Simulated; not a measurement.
SnPt: the effect of target pressure

The system is SnPt.

```
Pt Sn
1.0
     4.10140    0.00000    0.00000
    -2.05070    3.55192    0.00000
     0.00000    0.00000    5.44050
Pt Sn
2 2
Direct
  0.00000 0.00000 0.50000
  0.00000 0.00000 0.00000
  0.66667 0.33333 0.75000
  0.33333 0.66667 0.25000
```

Alike in all runs:

| Quantity | Value |
| --- | --- |
| Program | unnamed code |
| Task | relaxation of cell and atoms |
| Functional | PBEsol |
| Potentials or basis | built-in PAW |
| Cutoff | 420 eV (not typed: the program's choice for these potentials) |
| k mesh | 8 × 8 × 5 |
| Occupations | fermi-dirac, width 0.05 eV |
| Spin | no spin polarisation |

Each run relaxes the cell or the atoms first.

One run gave: relaxed volume 18.90 Å³/atom. Which target pressure did it use?
A. 20 GPa
B. 0 GPa
C. 5 GPa
D. 30 GPa
E. 10 GPa

E.

```tsv
target pressure	relaxed volume (Å³/atom)
0 GPa	20.03
2 GPa	19.77
5 GPa	19.41
10 GPa	18.90
20 GPa	18.05
30 GPa	17.38
```

Caveats: the plane-wave basis is chosen anew once the cell has moved, so the energies of steps on either side of that aren't comparable; the PAW data sets come from PBE, with cores solved anew for the run's functional, which leaves a small shift of forces and pressure.

Time and hardware: 6 timed runs behind this (PBEsol cell relaxation; inputs of 4 atoms) needed 11 to 20 s of wall time each (median 16 s), on 2 threads of Arm Neoverse V2. Launch command: `dft run input.yaml --threads 2 --pin off --max-ram 5632MiB --backend cpu --events-out ev --progress --plain --runs-dir out`. The hosts were shared with other jobs. The program was a development build.
